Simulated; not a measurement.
The cell is a 4-atom cell of LuCuS₂ (P3m1) from a materials database; cell and atoms were relaxed with r2SCAN. It is trigonal, P3m1 (No. 156); a = 3.839 Å, c = 6.069 Å in the conventional setting, 19.37 Å³ an atom. Around Lu lie 6 S at 2.62–2.75 Å; around Cu lie 4 S at 2.28–2.35 Å; around S lie 1 Cu at 2.28 Å and 3 Lu at 2.62 Å; around S lie 3 Cu at 2.35 Å and 3 Lu at 2.75 Å.

```xyz
4
Lattice="3.8392 0.0000 0.0000 -1.9196 3.3249 0.0000 0.0000 0.0000 6.0694" Properties=species:S:1:pos:R:3 pbc="T T T"
Lu    0.0000    2.2166    0.0198
Cu    1.9196    1.1083    2.4077
S     1.9196    1.1083    4.6904
S     0.0000    0.0000    1.6402
```

5 runs of the program on this cell differ in the functional (and in the settings that go with it). Levels are in eV from each run's valence top; v1 is the last filled band, c1 the first empty one.

Run A, mean stress +1.8 GPa (compression positive):

| point | v2 | v1 | c1 | c2 |
| --- | --- | --- | --- | --- |
| Γ | 0.00 | 0.00 | 3.82 | 4.63 |
| M | -2.06 | -1.61 | 3.24 | 6.24 |
| K | -1.93 | -1.50 | 4.82 | 5.67 |
| A | -0.52 | -0.52 | 3.96 | 4.46 |
| L | -1.07 | -0.84 | 3.10 | 5.41 |
| H | -1.76 | -1.45 | 4.72 | 5.46 |

Run B, mean stress +1.5 GPa (compression positive):

| point | v2 | v1 | c1 | c2 |
| --- | --- | --- | --- | --- |
| Γ | 0.00 | 0.00 | 1.82 | 2.70 |
| M | -1.69 | -1.27 | 1.51 | 4.17 |
| K | -1.50 | -1.22 | 2.95 | 3.67 |
| A | -0.46 | -0.46 | 1.98 | 2.54 |
| L | -0.86 | -0.77 | 1.35 | 3.41 |
| H | -1.39 | -1.28 | 2.76 | 3.45 |

Run C, mean stress 0.0 GPa (compression positive):

| point | v2 | v1 | c1 | c2 |
| --- | --- | --- | --- | --- |
| Γ | 0.00 | 0.00 | 2.30 | 2.99 |
| M | -1.67 | -1.26 | 1.77 | 4.56 |
| K | -1.46 | -1.22 | 3.24 | 4.00 |
| A | -0.45 | -0.45 | 2.38 | 2.82 |
| L | -0.88 | -0.78 | 1.63 | 3.82 |
| H | -1.37 | -1.25 | 3.11 | 3.76 |

Run D, mean stress +1.9 GPa (compression positive):

| point | v2 | v1 | c1 | c2 |
| --- | --- | --- | --- | --- |
| Γ | 0.00 | 0.00 | 3.13 | 3.92 |
| M | -2.01 | -1.56 | 2.54 | 5.53 |
| K | -1.88 | -1.46 | 4.12 | 4.95 |
| A | -0.51 | -0.51 | 3.27 | 3.76 |
| L | -1.04 | -0.83 | 2.41 | 4.71 |
| H | -1.72 | -1.42 | 4.01 | 4.74 |

Run E, mean stress -5.6 GPa (compression positive):

| point | v2 | v1 | c1 | c2 |
| --- | --- | --- | --- | --- |
| Γ | 0.00 | 0.00 | 1.71 | 2.58 |
| M | -1.76 | -1.33 | 1.41 | 4.05 |
| K | -1.58 | -1.26 | 2.82 | 3.58 |
| A | -0.48 | -0.48 | 1.87 | 2.43 |
| L | -0.88 | -0.79 | 1.25 | 3.29 |
| H | -1.46 | -1.34 | 2.67 | 3.31 |

Q: Match the runs to LDA, PBE, r2SCAN, HSE06, PBE0.

A: A is PBE0, B is PBE, C is r2SCAN, D is HSE06, E is LDA. In order of the gap: LDA 1.25, PBE 1.35, r2SCAN 1.63, HSE06 2.41, PBE0 3.10 eV. The stress vanishes for r2SCAN, which relaxed the cell.

No spin polarisation and no zero-point or thermal motion.

The runs are scalar-relativistic, without spin-orbit coupling.

The program warns that its thresholds are loose for a hybrid's stress.

The meshes of the hybrids are coarse, so their gaps aren't converged to the digits shown.

Wall-clock times with 4 atoms in the input: LDA single point, 7.9 s; PBE band structure, 10 s; r2SCAN single point, 17 s; PBE relaxation, 41 s; r2SCAN relaxation, 86 s; HSE06 single point, 2.5 min; PBE0 single point, 2.5 min. They ran on 2 threads of Intel Xeon Platinum 8488C (Sapphire Rapids). Launch command: `dft run input.yaml --threads 2 --pin off --max-ram 2211MiB --backend cpu --events-out ev --progress --plain --runs-dir out`. This isn't a like-for-like benchmark. The hosts were shared, and the program was a development build.
